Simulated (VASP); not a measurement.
# Na₂S: how does this run end? (excitons by G0W0 and the Bethe-Salpeter equation)

Na₂S, Fm-3m (no. 225), 3 atoms in the cell. PBE, G0W0 and BSE; PAW potentials S_GW, Na_sv_GW (PBE set).

INCAR.step1:
```
SYSTEM = Na2S
PREC     = Accurate       ! precision mode
ENCUT    = 380            ! plane-wave cutoff, eV
ISMEAR   = 0              ! smearing method
SIGMA    = 0.02           ! smearing width, eV
EDIFF    = 1E-8           ! SCF threshold, eV
LASPH    = .True.         ! aspherical terms in the spheres
KPAR     = 4            
LWAVE    = .True.         ! write WAVECAR
LCHARG   = .False.        ! write CHGCAR
```

INCAR.step2, as INCAR.step1 but for:
```
- EDIFF = 1E-8
+ EDIFF = 1E-7
+ ALGO = Exact
+ NELM = 1
+ LOPTICS = .True.
+ ISTART = 1
+ NBANDS = 102
+ NEDOS = 2000
```

INCAR.step3, as INCAR.step2 but for:
```
- EDIFF = 1E-7
- ALGO = Exact
- NELM = 1
- LOPTICS = .True.
- NEDOS = 2000
+ ALGO = None
+ ENCUTGW = 120
+ NOMEGA = 96
+ OMEGAMAX = 20
+ NBANDSGW = 32
+ PRECFOCK = Fast
```

INCAR.step4, as INCAR.step3 but for:
```
- LWAVE = .True.
- ALGO = None
- NOMEGA = 96
- OMEGAMAX = 20
- NBANDSGW = 32
- PRECFOCK = Fast
+ LWAVE = .False.
+ ALGO = BSE
+ NBANDSO = 3
+ NBANDSV = 4
+ IBSE = 2
+ NBSEEIG = 4
+ PRECFOCK = Normal
+ ANTIRES = 0
+ OMEGAMAX = 25
+ CSHIFT = 0.15
+ NOMEGA = 1000
```

KPOINTS:
```
Automatic mesh
0
Gamma
  4 4 4
  0 0 0
```

POSCAR:
```
Na2S
1.0
    0.0000000000      3.2735000000      3.2735000000
    3.2735000000      0.0000000000      3.2735000000
    3.2735000000      3.2735000000      0.0000000000
S Na
1 2
Direct
    0.0000000000      0.0000000000      0.0000000000
    0.7500000000      0.7500000000      0.7500000000
    0.2500000000      0.2500000000      0.2500000000
```

Commands (each step's output is kept before the next begins):
```
cat potpaw_PBE.64/S_GW/POTCAR potpaw_PBE.64/Na_sv_GW/POTCAR > POTCAR
cp INCAR.step1 INCAR
mpirun -np 4 vasp_std > vasp.out
cp INCAR.step2 INCAR
mpirun -np 4 vasp_std > vasp.out
cp INCAR.step3 INCAR
mpirun -np 4 vasp_std > vasp.out
cp INCAR.step4 INCAR
mpirun -np 4 vasp_std > vasp.out
```

## Answer

VASP stops with «Could not read all WFULLXXXX.tmp/WXXXX.tmp. Make sure that these files are present or rerun the GW calculation».

Cause: no screened interaction on file.

Changes that mend it:
```
(step 3)
- ALGO = None
+ ALGO = EVGW0
+ NELMGW = 1
```
